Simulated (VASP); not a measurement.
Runs of VASP 6.6.1 on TiGa11As12 (a cell with a defect). The cell holds a defect, 24 atoms: a = 11.993 Å, b = 7.996 Å, c = 7.996 Å, α = 60.00°, β = 60.00°, γ = 60.00°. 

| task | level | spin | U | fixed moment (μB) | cell | k mesh | grid for exact exchange (PRECFOCK) | screening parameter | mesh quality | moment (μB) | largest force (eV/Å) |
| --- | --- | --- | --- | --- | --- | --- | --- | --- | --- | --- | --- |
| single point | PBEsol+U | collinear, ferromagnetic start | Ti d U = 5 eV | 2 | as given | 2 × 2 × 2 | - | - | coarse | 2.00 | 0.38 |
| single point | PBEsol+U | collinear, zero start | Ti d U = 3 eV | 0 | as given | 2 × 2 × 2 | - | - | coarse | 0.00 | (b) |
| single point | PBEsol+U | collinear, ferromagnetic start | Ti d U = 3 eV | 2 | as given | 2 × 3 × 3 | - | - | not flagged | 2.00 | 0.09 |
| single point | PBEsol | collinear, ferromagnetic start | - | 2 | as given | 2 × 2 × 2 | - | - | coarse | 2.00 | 0.47 |
| relaxation of the atoms | PBEsol+U | collinear, ferromagnetic start | Ti d U = 3 eV | 2 | atoms relaxed from: atoms moved at random, drawn with an rms of 0.05 Å | 2 × 2 × 2 | - | - | coarse | 2.00 | 0.02 |
| single point | PBEsol+U | collinear, ferromagnetic start | Ti d U = 3 eV | - | as given | 2 × 2 × 2 | - | - | coarse | 1.74 | 0.07 |
| single point | HSE06 | collinear, ferromagnetic start | - | 2 | as given | 2 × 2 × 2 | Fast | 0.2 1/A | coarse | 2.00 | (a) |

Alike in all rows: potentials or basis VASP PAW PBE potentials, release 64 (Ti_sv, Ga_d, As); cutoff (eV) 350; smearing gaussian 0.03 eV.

Estimate the missing entries.

(a) 0.12; (b) 0.51.

Caveats: some runs use coarse meshes; the PAW data sets were made with another functional, which shifts forces and pressure a little; the total moment is fixed, so each spin has its own Fermi level (some runs); the U is typed as a test and isn't derived for this compound (some runs).

Wall time of the runs with 24 atoms in the input: PBEsol single point, 9.6 min; PBEsol+U single point (4 runs), 10 to 20 min each; HSE06 single point, 38 min; PBEsol+U relaxation, 52 min. They ran on 4 MPI ranks of Intel Xeon Platinum 8488C (Sapphire Rapids). Launch command: `mpirun -np 4 vasp_std > vasp.out`. This isn't a like-for-like benchmark. The hosts were shared with other jobs.
